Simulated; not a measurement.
Calculated coordination and S-33 quadrupole coupling for LaCuS₂

Cell: a Materials Project structure (computed, not necessarily an observed phase).

```cif
data_LaCuS2
_symmetry_space_group_name_H-M 'P2_1/c'
_symmetry_Int_Tables_number 14
_cell_length_a 6.5934
_cell_length_b 7.2991
_cell_length_c 6.9393
_cell_angle_alpha 90.000
_cell_angle_beta 97.930
_cell_angle_gamma 90.000
loop_
_atom_site_label
_atom_site_type_symbol
_atom_site_symmetry_multiplicity
_atom_site_Wyckoff_symbol
_atom_site_fract_x
_atom_site_fract_y
_atom_site_fract_z
La La 4 e 0.1887 0.0531 0.8001
Cu Cu 4 e 0.5695 0.3359 0.0464
S9 S 4 e 0.9067 0.2740 0.0010
S13 S 4 e 0.5865 0.8838 0.7760
```

One atom of each set is listed.

The numbers come from a DFT calculation (r2SCAN, plane waves and PAW, scalar-relativistic, 500 eV cutoff, Γ-centred 5×4×4 k-points, Fermi–Dirac smearing 0.02 eV).

Q(S-33) = -69.40 mb.

(1) Rank these S sites by |C_Q|, smallest first.
A. S9: 1 Cu at 2.33 Å; also 4 La at 2.87–2.95 Å
B. S13: 3 Cu at 2.34–2.59 Å; also 3 La at 2.92–3.14 Å

## Answers

(1) A (8.19 MHz, η = 0.59), B (14.2 MHz, η = 0.36).

At S9 V_zz points along its bond to Cu (within 8°). Like point charges on the first shell alone (each adding as 1/d³) would give the same order.

Timing: the run behind this (16 atoms in its input) took 76 s (wall time) on one thread of AMD EPYC 9R45 (Zen 5). The command was `dft run input.yaml --threads 1 --pin off --max-ram 2560MiB --backend cpu --events-out ev --progress --plain --runs-dir out`. The host was shared, and the program was a development build.
